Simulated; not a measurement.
A 6-atom cell of HgTe (P3_221) from a materials database at its r2SCAN+rVV10 geometry. The base run uses PBEsol on a modest mesh; each further run changes one setting, sensibly or not. Doubtful ones may also carry a cap on iterations. All numbers are computed, and spin polarisation is off unless an edit sets a moment.

Base input:
```yaml
crystal:
  lattice:
    - [4.5630849862, 0.0, 0.0]
    - [-2.2815424931, 3.9517475177, 0.0]
    - [0.0, 0.0, 10.2916973714]
  atoms:
    - { symbol: Hg, position: [0.6680495761, 0.6680495761, 0.0] }
    - { symbol: Hg, position: [0.3319504239, 0.0, 0.6666666667] }
    - { symbol: Hg, position: [0.0, 0.3319504239, 0.3333333333] }
    - { symbol: Te, position: [0.5290897809, 0.5290897809, 0.5] }
    - { symbol: Te, position: [0.4709102191, 0.0, 0.1666666667] }
    - { symbol: Te, position: [0.0, 0.4709102191, 0.8333333333] }
kpoints:
  mp_grid: { grid: [6, 6, 2] }
hamiltonian:
  xc: pbesol
scf:
  occupations: { method: fixed }
  n_extra_bands: 5
output:
  forces: true
  stress: true
  eigenvalues: true
```

Base results:
```
Basis set: ecut = 420 eV, 3653 PW (Γ)
Symmetry: 6 space group operations
Space group: P3221 (ITA 154)
k-points: 14 of 72 (time reversal used)
SCF converged after 7 iterations
Free energy (F): -61709.169309 eV
Fermi energy:    9.779563 eV
--- Forces (eV/Å), atoms counted from 1 ---
  atom   1  Hg    -0.01797    -0.03113      0.00000
  atom   2  Hg      0.03594      0.00000      0.00000
  atom   3  Hg    -0.01797      0.03113      0.00000
  atom   4  Te      0.00960      0.01663      0.00000
  atom   5  Te    -0.01921      0.00000      0.00000
  atom   6  Te      0.00960    -0.01663      0.00000
--- Stress (GPa, compression-positive) ---
       -0.674860       0.000000       0.000000
        0.000000      -0.674860       0.000000
        0.000000       0.000000      -0.828302
  P = ⅓ Tr σ = -0.7260 GPa (-7.260 kbar)
```
The gap over this mesh is 0.510 eV.

Run as `dft run input.yaml --threads 4 --pin off --max-ram 4608MiB --backend cpu --events-out ev --progress --plain --runs-dir out`. Wall time 5.6 s on 4 threads of Intel(R) Xeon(R) Processor @ 2.50GHz (Skylake/Cascade Lake), on a shared host, load about 0.8 per core; peak host memory 0.62 GiB.

**Question.** These lines are set or replaced. What follows?
```yaml
hamiltonian:
  dispersion: d4
```

**Answer.** The free energy moves by -247 meV an atom, the mean stress by -1.21 GPa and the gap on the mesh by 0.000 eV (to 0.510). A pairwise correction adds to energy, forces and stress and leaves the bands alone.
```
SCF converged after 7 iterations
Free energy (F): -61710.650354 eV
Fermi energy:    9.779563 eV
--- Forces (eV/Å), atoms counted from 1 ---
  atom   1  Hg    -0.01760    -0.03048      0.00000
  atom   2  Hg      0.03520      0.00000      0.00000
  atom   3  Hg    -0.01760      0.03048      0.00000
  atom   4  Te      0.00845      0.01464      0.00000
  atom   5  Te    -0.01690      0.00000      0.00000
  atom   6  Te      0.00845    -0.01464      0.00000
--- Stress (GPa, compression-positive) ---
       -1.888054       0.000000       0.000000
        0.000000      -1.888054       0.000000
        0.000000       0.000000      -2.041554
  P = ⅓ Tr σ = -1.9392 GPa (-19.392 kbar)
--- Band table (eV; the first three rows and the last of 14) ---
  k-point 0: bands = […, 8.0652, 8.5294, 8.5294, 9.5406, 9.5841, 9.5841, 10.2899, 11.8818, 11.8818, 12.9202, …]
  k-point 1: bands = […, 8.4732, 8.4732, 8.4764, 9.5189, 9.5189, 9.7796, 11.1656, 11.1656, 11.7786, 12.4761, …]
  k-point 2: bands = […, 7.5743, 8.3579, 8.5196, 8.7005, 9.2406, 9.5791, 10.8763, 11.6970, 12.0813, 12.7188, …]
  k-point 13: bands = […, 6.9275, 6.9275, 7.2841, 7.2841, 7.6497, 8.8058, 11.4542, 11.9200, 11.9200, 13.5519, …]
```

**Question.** The input is altered as follows. How does the run end?
```yaml
basis:
  ecutwfc: 250
```

**Answer.** 1653 plane waves in place of 3653. The free energy moves by +1135 meV an atom, the mean stress by +0.24 GPa and the gap on the mesh by -0.019 eV (to 0.491). The basis is too small: these are errors of the cutoff.
```
Warning: basis.ecutwfc = 250 eV is below the records' recommended 420 eV, and the density's cutoff is lower with it unless basis.ecutrho_ratio is high enough to keep the records' density cutoff: compare with a run at a higher cutoff
Basis set: ecut = 250 eV, 1653 PW (Γ)
SCF converged after 7 iterations
Free energy (F): -61702.358052 eV
Fermi energy:    9.774673 eV
--- Forces (eV/Å), atoms counted from 1 ---
  atom   1  Hg    -0.02869    -0.04970      0.00000
  atom   2  Hg      0.05738      0.00000      0.00000
  atom   3  Hg    -0.02869      0.04970      0.00000
  atom   4  Te      0.02915      0.05049      0.00000
  atom   5  Te    -0.05830      0.00000      0.00000
  atom   6  Te      0.02915    -0.05049      0.00000
--- Stress (GPa, compression-positive) ---
       -0.409437       0.000000       0.000000
        0.000000      -0.409437       0.000000
        0.000000       0.000000      -0.626242
  P = ⅓ Tr σ = -0.4817 GPa (-4.817 kbar)
--- Band table (eV; the first three rows and the last of 14) ---
  k-point 0: bands = […, 8.0907, 8.5520, 8.5520, 9.5395, 9.5769, 9.5769, 10.2658, 11.8835, 11.8835, 12.9543, …]
  k-point 1: bands = […, 8.4916, 8.4916, 8.4927, 9.5069, 9.5069, 9.7747, 11.1535, 11.1535, 11.8228, 12.4733, …]
  k-point 2: bands = […, 7.6017, 8.3778, 8.5331, 8.6999, 9.2360, 9.5794, 10.8632, 11.7000, 12.0817, 12.7600, …]
  k-point 13: bands = […, 6.9440, 6.9440, 7.2910, 7.2910, 7.6581, 8.8087, 11.4466, 11.9125, 11.9125, 13.6104, …]
```

**Question.** Predict the outcome of this edit.
```yaml
hamiltonian:
  dispersion: d3bj
```

**Answer.** The free energy moves by -382 meV an atom, the mean stress by -1.97 GPa and the gap on the mesh by 0.000 eV (to 0.510). A pairwise correction adds to energy, forces and stress and leaves the bands alone.
```
SCF converged after 7 iterations
Free energy (F): -61711.463087 eV
Fermi energy:    9.779563 eV
--- Forces (eV/Å), atoms counted from 1 ---
  atom   1  Hg    -0.01745    -0.03022      0.00000
  atom   2  Hg      0.03490      0.00000      0.00000
  atom   3  Hg    -0.01745      0.03022      0.00000
  atom   4  Te      0.00667      0.01156      0.00000
  atom   5  Te    -0.01334      0.00000      0.00000
  atom   6  Te      0.00667    -0.01156      0.00000
--- Stress (GPa, compression-positive) ---
       -2.648909       0.000000       0.000000
        0.000000      -2.648909       0.000000
        0.000000       0.000000      -2.801427
  P = ⅓ Tr σ = -2.6997 GPa (-26.997 kbar)
--- Band table (eV; the first three rows and the last of 14) ---
  k-point 0: bands = […, 8.0652, 8.5294, 8.5294, 9.5406, 9.5841, 9.5841, 10.2899, 11.8818, 11.8818, 12.9202, …]
  k-point 1: bands = […, 8.4732, 8.4732, 8.4764, 9.5189, 9.5189, 9.7796, 11.1656, 11.1656, 11.7786, 12.4761, …]
  k-point 2: bands = […, 7.5743, 8.3579, 8.5196, 8.7005, 9.2406, 9.5791, 10.8763, 11.6970, 12.0813, 12.7188, …]
  k-point 13: bands = […, 6.9275, 6.9275, 7.2841, 7.2841, 7.6497, 8.8058, 11.4542, 11.9200, 11.9200, 13.5519, …]
```

**Question.** Predict the outcome of this edit.
```yaml
scf:
  occupations: { method: gaussian, width: 0.2 }
```

**Answer.** Energy, stress and gap stay within 1 meV an atom, 0.1 GPa and 0.005 eV of the base. The term −TS is -0.2 meV an atom.

One of the further runs printed
```
SCF converged after 7 iterations
Free energy (F): -61709.177891 eV
Fermi energy:    9.779305 eV
--- Forces (eV/Å), atoms counted from 1 ---
  atom   1  Hg    -0.01790    -0.03100      0.00000
  atom   2  Hg      0.03580      0.00000      0.00000
  atom   3  Hg    -0.01790      0.03100      0.00000
  atom   4  Te      0.00921      0.01595      0.00000
  atom   5  Te    -0.01842      0.00000      0.00000
  atom   6  Te      0.00921    -0.01595      0.00000
--- Stress (GPa, compression-positive) ---
       -0.678064       0.000000       0.000000
        0.000000      -0.678064       0.000000
        0.000000       0.000000      -0.832351
  P = ⅓ Tr σ = -0.7295 GPa (-7.295 kbar)
--- Band table (eV; the first three rows and the last of 14) ---
  k-point 0: bands = […, 8.0650, 8.5292, 8.5292, 9.5404, 9.5838, 9.5838, 10.2896, 11.8813, 11.8813, 12.9198, …]
  k-point 1: bands = […, 8.4729, 8.4729, 8.4761, 9.5186, 9.5186, 9.7793, 11.1653, 11.1653, 11.7781, 12.4757, …]
  k-point 2: bands = […, 7.5740, 8.3577, 8.5193, 8.7002, 9.2403, 9.5789, 10.8759, 11.6967, 12.0809, 12.7183, …]
  k-point 13: bands = […, 6.9273, 6.9273, 7.2838, 7.2838, 7.6494, 8.8055, 11.4539, 11.9197, 11.9197, 13.5513, …]
```

**Question.** Which setting had been changed?
A. basis.ecutwfc: 600
B. scf.mixing.preconditioner: none
C. scf.occupations: cold 0.5
D. scf.occupations: gaussian 0.5

**Answer.** A. 6167 plane waves in place of 3653. The free energy moves by -1.4 meV an atom, the mean stress by 0.00 GPa and the gap on the mesh by 0.000 eV (to 0.510). The base cutoff was converged to that degree.

**Question.** These lines are set or replaced. What follows?
```yaml
scf:
  occupations: { method: gaussian, width: 0.05 }
```

**Answer.** Energy, stress and gap stay within 1 meV an atom, 0.1 GPa and 0.005 eV of the base. The width is small against the gap, so it doesn't matter.

Spin-orbit coupling is left out; in compounds of Pb, Bi, Tl or Hg it can lower a gap by up to about 1 eV, split its edges or invert the bands.
